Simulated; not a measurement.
The system is NbRu.

```
CELL_PARAMETERS angstrom
3.18400 0.00000 0.00000
0.00000 3.18400 0.00000
0.00000 0.00000 3.18400
ATOMIC_POSITIONS crystal
Ru 0.50000 0.50000 0.50000
Nb 0.00000 0.00000 0.00000
```

* Program: an electronic-structure code
* Task: relaxation of cell and atoms
* Functional: HSEsol
* Potentials or basis: built-in PAW
* Cutoff: 420 eV (not typed: the program's choice for these potentials)
* k mesh: 4 × 4 × 4
* Occupations: fermi-dirac, width 0.05 eV
* Spin: no spin polarisation

At the start: volume 16.14 Å³/atom.

Where does the relaxation end?

It ends after 4 steps and the volume is 15.21 Å³/atom (-5.8 %); space group Pm-3m (No. 221, to 0.05 Å).

Step by step:
```csv
step,energy change (eV),largest force (eV/Å),volume (Å³)
1,0.0000,0.0000,32.28
2,-0.0871,0.0000,30.67
3,-0.0890,0.0000,30.41
4,-0.0885,0.0000,30.41
```

Final structure:
```
CELL_PARAMETERS angstrom
3.12141 0.00000 0.00000
0.00000 3.12141 0.00000
0.00000 0.00000 3.12141
ATOMIC_POSITIONS crystal
Ru 0.50000 0.50000 0.50000
Nb 0.00000 0.00000 0.00000
```

Caveat: the k mesh is coarse (spacing up to 0.49 Å⁻¹), so the values aren't converged, least of all with exact exchange; the plane-wave basis is chosen anew once the cell has moved, so the energies of steps on either side of that aren't comparable; the PAW data sets come from PBE, with cores solved anew for the run's functional, which leaves a small shift of forces and pressure.

Time and hardware: a run of the HSEsol cell relaxation behind this (2 atoms in its input) needed 27 s (wall time) on 2 threads of Arm Neoverse V2, with a peak memory of 0.64 GiB. Command: `dft run input.yaml --threads 2 --pin off --max-ram 5632MiB --backend cpu --events-out ev --progress --plain --runs-dir out`. The host was shared, and the program was a development build.
